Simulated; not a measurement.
## How much does the functional matter for the cell of Te3As2?

The starting cell is an entry of the Crystallography Open Database (1985):

```
Te As
1.0
     7.17865   -2.00995    0.00000
     7.17865    2.00995    0.00000
    -0.88117    0.00000    9.85970
Te As
6 4
Direct
  0.02890 0.02890 0.28680
  0.97110 0.97110 0.71320
  0.77770 0.77770 0.33900
  0.22230 0.22230 0.66100
  0.37440 0.37440 0.03550
  0.62560 0.62560 0.96450
  0.20260 0.20260 0.14080
  0.79740 0.79740 0.85920
  0.61330 0.61330 0.44060
  0.38670 0.38670 0.55940
```

Atoms and cell were relaxed at zero pressure with plane-wave PAW DFT (one set of PAW datasets, made under PBE, for all functionals; 420 eV, r2SCAN 500 eV; 6×6×2 Γ-centred mesh, fermi-dirac occupations of width 0.020 eV; no spin polarisation, no spin-orbit coupling, no dispersion correction), keeping the symmetry (C2/m, No. 12).

Problem. How do the functionals compare with each other and with the entry?

Solution. The relaxed conventional cells:

```json
{"functional": "LDA", "a (Å)": "13.956", "b (Å)": "4.006", "c (Å)": "9.671", "β (°)": "96.57", "volume (Å³/atom)": "26.86", "formation energy (eV/atom)": "-0.009"}
{"functional": "PBEsol", "a (Å)": "14.137", "b (Å)": "4.024", "c (Å)": "9.766", "β (°)": "96.29", "volume (Å³/atom)": "27.61", "formation energy (eV/atom)": "-0.013"}
{"functional": "PBE", "a (Å)": "14.995", "b (Å)": "4.070", "c (Å)": "10.160", "β (°)": "96.13", "volume (Å³/atom)": "30.83", "formation energy (eV/atom)": "-0.014"}
{"functional": "r2SCAN", "a (Å)": "15.015", "b (Å)": "4.033", "c (Å)": "10.186", "β (°)": "94.29", "volume (Å³/atom)": "30.75", "formation energy (eV/atom)": "0.005"}
{"functional": "the entry", "a (Å)": "14.357", "b (Å)": "4.020", "c (Å)": "9.899", "β (°)": "95.11", "volume (Å³/atom)": "28.45", "formation energy (eV/atom)": "–"}
```

LDA gives the smallest volume and PBE the largest, 14.8 % more, the usual order, since LDA overbinds and PBE's gradient terms loosen the lattice. Against the entry's volume: LDA -5.6 %, PBEsol -3.0 %, PBE +8.3 %, r2SCAN +8.1 %; PBEsol comes nearest. The axis a stretches most from LDA to PBE (7.4 %), the mark of a weakly bound direction, where the missing dispersion matters. The formation energies span 0.02 eV an atom.

Caveats: each relaxation keeps the start's symmetry, so a distorted cell may lie lower; computed cells are at 0 K with fixed nuclei, while the entry holds thermal expansion, often some tenths of a per cent in volume and more in soft crystals; no spin-orbit coupling, which moves formation energies of heavy elements; without dispersion the spacing of weakly bound layers is ill defined; formation energies are at zero smearing against the elements' usual phases under the same functional, gases as free molecules, uncorrected.

Cost: 5 timed runs behind this (inputs of 10 atoms) took 76 s to 2.4 min of wall time each (median 80 s), on 4 threads of Intel Xeon Platinum 8488C (Sapphire Rapids). Launch command: `dft run input.yaml --threads 4 --pin off --max-ram 10240MiB --backend cpu --events-out ev --progress --plain --runs-dir out`. The hosts were shared, so the times are rough. The program was a development build.
